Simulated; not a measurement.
## Li₆Br₃N: field gradients at two levels of theory

Cell: a Materials Project structure (computed, not necessarily an observed phase).

Space group P2_1/c (No. 14); a = 6.1895, b = 6.3138, c = 10.8452 Å, β = 124.44°.

```csv
site,Wyckoff,site symmetry,x,y,z
Li1,4e,1,0.2989,0.4294,0.6974
Li2,4e,1,0.2152,0.8311,0.9645
Li6,4e,1,0.9140,0.7658,0.0785
Br13,4e,1,0.2495,0.4794,0.2575
Br17,2d,-1,0.5000,0.5000,0.0000
N,2a,-1,0.0000,0.5000,0.5000
```

One atom of each set is listed.

First run. Method: Kohn–Sham DFT, PBE, plane waves and PAW, scalar-relativistic, 420 eV cutoff, Γ-centred 6×5×3 k-points, Fermi–Dirac smearing 0.02 eV.

```csv
site,V_zz (10²¹ V/m²),η
Li1,-0.40,0.21
Li2,-0.44,0.15
Li6,-0.42,0.16
Br13,2.48,0.88
Br17,-2.17,0.74
N,-0.87,0.56
```

Second run. The same atoms and settings, except that the functional is r2SCAN and the cutoff is 500 eV.

Task: Given the first result, estimate the second.

Result: 

```json
{"site": "Li1", "V_zz": "-0.42", "η": "0.17", "change of V_zz": "-0.02"}
{"site": "Li2", "V_zz": "-0.46", "η": "0.13", "change of V_zz": "-0.02"}
{"site": "Li6", "V_zz": "-0.43", "η": "0.15", "change of V_zz": "-0.01"}
{"site": "Br13", "V_zz": "2.32", "η": "0.86", "change of V_zz": "-0.16"}
{"site": "Br17", "V_zz": "-1.77", "η": "0.72", "change of V_zz": "+0.40"}
{"site": "N", "V_zz": "-0.94", "η": "0.61", "change of V_zz": "-0.07"}
```

The largest change of V_zz is on Br17, from -2.17 to -1.77. In per cent, |V_zz| changes by -18 to -7 on Br, +8 on N (all sites that start above 0.5).

With these PAW files V_zz is typically within 2 to 3 % of all-electron values, but misses above 10 % occur on Li.

Cost: of two timed runs behind this (inputs of 20 atoms), the shorter took 1.7 min of wall time and the longer 3.7 min, on one thread of Arm Neoverse N1. Launch command: `dft run input.yaml --threads 1 --pin off --max-ram 2560MiB --backend cpu --events-out ev --progress --plain --runs-dir out`. The hosts were shared with other jobs. The program was a development build.
